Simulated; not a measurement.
The system is CoNiO2.

```xyz
4
Lattice="3.0143 0.0000 0.0000 0.0000 3.0143 0.0000 0.0000 0.0000 4.2223" Properties=species:S:1:pos:R:3 pbc="T T T"
Ni    0.0000    0.0000    0.0000
Co    1.5072    1.5072    2.1111
O     0.0000    0.0000    2.1111
O     1.5072    1.5072    0.0000
```

The cell comes from a database or a generator and needn't be the stable form of this composition.

Program: an electronic-structure code. Alike in all runs: task band structure; potentials or basis all-electron LAPW, scalar-relativistic; spin collinear, ferromagnetic start; cell as given; k mesh 9 × 9 × 6; cutoff (eV) 340; smearing fermi-dirac 0.05 eV; basis error allowed 0.002 eV/atom.

Task: Order these runs on this cell by their pressure, lowest first.
A. level PBEsol
B. level LDA
C. level r2SCAN

Result: B (-22.3 GPa), A (-11.8 GPa), C (-3.9 GPa).

Timing: 3 timed runs behind this (inputs of 4 atoms) needed 35 s to 8.8 min of wall time each, on 4 threads of Intel Xeon Platinum 8259CL (Skylake/Cascade Lake). The hosts were shared, and the program was a development build.
